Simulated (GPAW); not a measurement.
Runs of GPAW 26.7.0 on TiAu. The structure is cubic, space group Pm-3m (No. 221). Conventional cell: a = 3.254 Å, b = 3.254 Å, c = 3.254 Å, α = 90.00°, β = 90.00°, γ = 90.00°. Around Au (site symmetry m-3m) lie 8 Ti at 2.82 Å. Around Ti (site symmetry m-3m) lie 8 Au at 2.82 Å. Measurements of this composition are mostly on another form, of space group No. 51.

```csv
task,level,potentials or basis,cell,band path,band points,gap on the mesh (eV),pressure (GPa),V0 of scaled cells (Å³/atom),B0 (GPa)
single point,PBEsol,"PAW data sets generated in the run's folder for this functional, pw",as given,-,-,none,-4.5,-,-
equation of state,PBEsol,"PAW data sets generated in the run's folder for this functional, pw",as given,-,-,-,-,16.77,160
single point,PBEsol,"PAW data sets generated in the run's folder for this functional, pw","atoms moved at random, drawn with an rms of 0.05 Å",-,-,none,-4.3,-,-
equation of state,LDA,"the program's PAW data sets (release 1.2.1) made for this functional, pw",as given,-,-,-,-,(a),174
band structure,PBEsol,"PAW data sets generated in the run's folder for this functional, pw",as given,"GXMGRX,MR",100,-,-4.5,-,-
```

Alike in all rows: no spin polarisation; k mesh 8 × 8 × 8; cutoff (eV) 600; smearing fermi-dirac 0.05 eV.

Problem. Estimate the missing entries.

Solution. (a) 16.33.

Caveats: with these Cu and Au data sets, volumes or pressures lay over 1.5 % or 2 GPa off other programs in two to four cells of ten; spin-orbit coupling is left out, which moves the levels of the heavy elements (some runs).

A k mesh can miss the band edges, and the runs leave out spin-orbit coupling on Au.

A gap of «none» marks a metal or a gap under the smearing width.

Wall time of the runs with 2 atoms in the input: PBEsol band structure, 41 s; PBEsol single point (2 runs), 18 to 99 s each; LDA equation of state, 93 s; PBEsol equation of state, 1.7 min. They ran on one thread of Arm Neoverse V2. The times give a sense of scale, and aren't a controlled comparison. The hosts were shared with other jobs.
